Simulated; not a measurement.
Al2O3 with phosphorus replacing O: what each run costs

Al2O3 with phosphorus replacing O, cell charge -1. Cell: 40 atoms, space group C2, a = 6.999 Å, b = 6.999 Å, c = 6.999 Å, α = 85.72°, β = 85.72°, γ = 85.72°.

All runs are DFT with the program on 1 thread of Arm Neoverse V2 (aarch64; 8 cores open to the job, memory cap 3.0 GiB, no GPU), a shared host.

Question: Rank the runs by wall time, shortest first.
A. single point at relaxed positions, r2SCAN, 500 eV, 3×3×3 k-points, smearing 0.01 eV
B. single point, PBE, 420 eV, 3×3×3 k-points, smearing 0.01 eV
C. relaxation of the ions, PBE, 420 eV, 3×3×3 k-points, smearing 0.01 eV

Answer: B (67 s, 0.77 GiB), A (2.6 min, 1.3 GiB), C (4.6 min, 0.87 GiB).
